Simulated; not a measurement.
## Calculated ¹⁷O NMR of the central transition for LiNbO₃

Cell: a COD entry whose atoms were relaxed with PBE, the cell held.

```cif
data_LiNbO3
_symmetry_space_group_name_H-M 'R-3:H'
_symmetry_Int_Tables_number 148
_cell_length_a 5.2120
_cell_length_b 5.2120
_cell_length_c 14.3560
_cell_angle_alpha 90.000
_cell_angle_beta 90.000
_cell_angle_gamma 120.000
loop_
_atom_site_label
_atom_site_type_symbol
_atom_site_symmetry_multiplicity
_atom_site_Wyckoff_symbol
_atom_site_fract_x
_atom_site_fract_y
_atom_site_fract_z
Li Li 6 c 0.0000 0.0000 0.6435
Nb Nb 6 c 0.0000 0.0000 0.8560
O O 18 f 0.3615 0.9841 0.4223
```

One atom of each set is listed; the run and its k-mesh use a cell of 10 atoms with edges of 5.65, 5.65, 5.65 Å.

All values are calculated (DFT, PBE, plane waves and PAW, scalar-relativistic, 420 eV cutoff, Γ-centred 7×7×7 k-points, Fermi–Dirac smearing 0.02 eV), not measured.

¹⁷O has I = 5/2 and Q = -25.58 mb (Pyykkö 2018); at 18.8 T its Larmor frequency is ν₀ = 108.6 MHz. Only the quadrupole interaction is simulated: positions count from each site's isotropic chemical shift, and J coupling is left out, as are shift anisotropy and dipolar coupling, which fast spinning averages.

(1) Give C_Q, η, the quadrupolar product P_Q = |C_Q|(1 + η²/3)^½, the second-order isotropic shift and the breadth of the pattern (fast magic-angle spinning) for each O site.

Answers

(1) 

```tsv
site	first shell	C_Q (MHz)	η	P_Q (MHz)	δ_QIS (ppm)	breadth (kHz)
O	2 Nb at 1.89–2.14 Å, 2 Li at 2.15–2.26 Å	-1.17	0.74	1.27	-0.820	0.204
```

δ_QIS = −(ν_Q²/30ν₀²)[I(I+1) − 3/4](1 + η²/3) × 10⁶ ppm with ν_Q = 3|C_Q|/[2I(2I−1)]; it falls as 1/B₀² in ppm, and the breadth as 1/B₀ in kHz.

Without spin–orbit coupling (the program notes it for Nb) the gradients can shift by some per cent, and by up to a factor of two, as the program warns.

The relaxation (6 steps) took 17 s of wall time (60 s of CPU time) and 0.64 GiB at its peak, on 4 threads of Intel Xeon Platinum 8488C (Sapphire Rapids) (x86_64; 16 cores open to the job, memory cap 8.0 GiB, no GPU), a shared host with a load of 0.3 a core.
